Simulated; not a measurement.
**TiCd: frozen-core PAW against all-electron methods**

```
Ti Cd
1.0
     2.90400    0.00000    0.00000
     0.00000    2.90400    0.00000
     0.00000    0.00000    8.95400
Ti Cd
2 2
Direct
  0.00000 0.50000 0.60800
  0.50000 0.00000 0.39200
  0.00000 0.50000 0.13000
  0.50000 0.00000 0.87000
```

Atoms are numbered in the order listed.

The cell is COD entry 1525204, as deposited and not checked against the literature; nothing was relaxed.

Methods: DFT, PBE, PAW with the program's default frozen-core files, scalar-relativistic; DFT, PBE, all-electron PAW with datasets made for the crystal, scalar-relativistic; DFT, PBE, all-electron LAPW, scalar-relativistic.

For PAW: a Γ-centred 14×14×5 k mesh, Fermi–Dirac smearing of 0.05 eV, cutoff 420 eV, no spin polarisation. The crystal-made all-electron datasets (AE datasets) take a cutoff of 260 eV at this cell. LAPW targets a basis error of 1 meV/atom. The runs share mesh, smearing and spin set-up. Plane-wave (PAW) pressures include the program's estimate of the Pulay term.

Stress and pressure are positive in compression.

Levels count from the Fermi level.

| quantity | PAW | AE datasets | LAPW |
| --- | --- | --- | --- |
| pressure (GPa) | 1.37 | 1.36 | 1.36 |
| stress xx (GPa) | 1.19 | 1.18 | 1.18 |
| stress zz (GPa) | 1.73 | 1.72 | 1.72 |
| force on Ti1, z (eV/Å) | 0.170 | 0.172 | 0.172 |
| force on Cd3, z (eV/Å) | 0.267 | 0.268 | 0.268 |
| highest filled level at Z (eV) | -0.899 | -0.899 | -0.899 |
| lowest empty level at Z (eV) | 0.026 | 0.026 | 0.026 |
| highest filled level at X (eV) | -1.041 | -1.042 | -1.042 |
| lowest empty level at X (eV) | 0.264 | 0.264 | 0.264 |
| highest filled level at M (eV) | -1.390 | -1.390 | -1.390 |
| lowest empty level at M (eV) | 0.754 | 0.753 | 0.753 |

PAW's pressure differs from the LAPW value by about 0.01 GPa or less. Datasets made for the crystal and LAPW share parts of one code, so their agreement isn't an independent check.

Time and hardware: 3 timed runs behind this (inputs of 4 atoms) took 17 to 34 s of wall time each, on one thread (processor not recorded). The program was a development build.
